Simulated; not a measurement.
Level of theory: DFT PBE, scalar-relativistic, plane waves, PAW. All cells share a 420 eV cutoff and Γ-centred k meshes spaced at most about 0.3 Å⁻¹ (2π included). No spin polarisation.

These are static total energies at zero pressure.

Two relaxed structures of SnF2:

1.

Space group C2/c (No. 15). a = 13.505 Å, b = 5.234 Å, c = 14.278 Å, α = 90.00°, β = 108.56°, γ = 90.00°
```
atom  site  symmetry       x       y       z
  Sn    8f         1  0.6216  0.0014  0.6852
  Sn    8f         1  0.8731  0.0347  0.5588
   F    8f         1  0.9654  0.1638  0.9131
   F    8f         1  0.6736  0.1474  0.5371
   F    8f         1  0.2495  0.2296  0.3030
   F    8f         1  0.8849  0.7087  0.1791
```

2.

Space group P4_12_12 (No. 92). a = 5.279 Å, b = 5.279 Å, c = 8.572 Å, α = 90.00°, β = 90.00°, γ = 90.00°
```tsv
atom	site	symmetry	x	y	z
Sn	4a	..2	0.9969	0.9969	0.5000
F	8b	1	0.7381	0.8570	0.3316
```

Question: Which is lower in energy, and by how much?

Answer: They are level within the accuracy (2 meV/atom apart, with cell 2 the lower in these runs). Cell 1 has space group C2/c (No. 15), 19.9 Å³/atom and a gap of 3.31 eV on its mesh; cell 2 has space group P4_12_12 (No. 92), 19.9 Å³/atom and a gap of 3.31 eV. Counting F atoms around Sn (those within 1.25 times the shortest such distance or 1.15 times the sum of covalent radii; a plus sign parts nearer from farther groups; a slash parts the counts of unlike sites), cell 1 has Sn 3/5 and cell 2 has Sn 2+2. Origin: cell 1, reached from a cell as deposited in COD, among other starts; cell 2, reached from a Materials Project cell, among other starts. Shaken at random and relaxed again, cell 2 came back. Checks on cell 2: no imaginary mode at Γ (other wave vectors untested).

Weakly bound directions are ill-defined at this level, which has no dispersion term (C2/c), and this can change margins and order among such cells. Kohn–Sham gaps at this level usually fall short of measured ones.
